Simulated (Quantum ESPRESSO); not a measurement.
SnSeS under changes of volume

One of the cells (25.975 Å³/atom); the others are scaled copies at fixed shape and fractional positions:

```
CELL_PARAMETERS angstrom
3.76020 0.00000 0.00000
-1.88010 3.25643 0.00000
0.00000 0.00000 6.36403
ATOMIC_POSITIONS crystal
Sn 0.33333 0.66667 0.00765
Se 0.00000 0.00000 0.75771
S 0.66667 0.33333 0.23464
```

The cell comes from a database or a generator and needn't be the stable form of this composition.

* Program: Quantum ESPRESSO 7.5
* Functional: r2SCAN
* Potentials or basis: SG15 PBE 1.2
* Cutoff: 952 eV
* Density cutoff: 3810 eV
* k mesh: 7 × 7 × 3
* Occupations: fermi-dirac, width 0.05 eV
* Spin: no spin polarisation

| volume (Å³/atom) | energy over the lowest point (meV/atom) | pressure (GPa) | gap on the mesh (eV) |
| --- | --- | --- | --- |
| 24.417 | 22.88 | 4.9 | 1.14 |
| 24.936 | 9.80 | 3.1 | 1.10 |
| 25.456 | 2.37 | 1.5 | 1.07 |
| 25.975 | 0.00 | 0.0 | 1.03 |
| 26.495 | 2.12 | -1.3 | 1.00 |
| 27.015 | 8.26 | -2.5 | 0.96 |
| 27.534 | ? | ? | ? |

What does the run at 27.534 Å³/atom give?

Energy over the lowest point 17.96 meV/atom; pressure -3.5 GPa; gap on the mesh 0.93 eV.

Worked out: A Birch-Murnaghan fit of order 3 (a polynomial in V^(-2/3)) to the other rows has its minimum at 25.98 Å³/atom with B0 = V·E''(V) = 69 GPa and B' = 4.8 at fixed shape and positions, which overstates the stiffness. It gives 17.95 meV/atom at 27.534 Å³/atom, against the run's 17.96, and -dE/dV = -3.5 GPa, against -3.5. A straight line through the other rows of the gap, of slope -1.75 eV per unit of ln V, extrapolates to 0.93 eV, against the run's 0.93.

Energies are extrapolated to zero smearing.

Caveats: the potentials were made for another functional, which shifts forces and pressure; spin-orbit coupling is left out, which moves the levels of the heavy elements; an odd mesh through Γ misses points on the zone boundary, where band edges often lie.

Cost: 7 timed runs behind this (r2SCAN single point; inputs of 3 atoms) took 3.7 to 4.6 min of wall time each (median 4 min), on 2 MPI ranks of Intel Xeon 6975P-C (Granite Rapids). Launch command: `OMP_NUM_THREADS=1 mpirun -n 2 pw.x -nk 2 -in pw.in > pw.out`. The hosts were shared, so the times are rough.
